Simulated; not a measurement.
Here is a calculation.

input.yaml

```yaml
crystal:
  lattice:
    - [0.0, 2.790765, 2.790765]
    - [2.790765, 0.0, 2.790765]
    - [2.790765, 2.790765, 0.0]
  atoms:
    - { symbol: Hg, position: [0.0, 0.0, 0.0] }
    - { symbol: S, position: [0.5, 0.5, 0.5] }
hamiltonian:
  xc: pbe
  pseudopotentials: { kind: paw }
kpoints:
  mp_grid: { grid: [8, 8, 8] }
scf:
  occupations: { method: gaussian, width: 0.026 }
output:
  forces: true
  stress: true
  eigenvalues: true
  write_density: true
  write_potential: true
  elf: true
  volumetric_format: npy
```

Potentials or basis: built-in PAW.

Run with:

```bash
$ dft run input.yaml --threads 2 --pin off --max-ram 5632MiB --backend cpu --events-out ev --progress --plain --runs-dir out
```

**Question.** Estimate the pressure.

**Answer.** -0.7 GPa.

**Question.** Estimate the band gap on the k mesh.

**Answer.** None (metal or under the smearing width).

The run has no spin-orbit coupling, so splittings on Hg are missing.

The PBE single point behind this (2 atoms in its input) took 0.81 s (wall time) on 2 threads of Arm Neoverse V2, with a peak memory of 0.29 GiB. The host was shared, and the program was a development build.
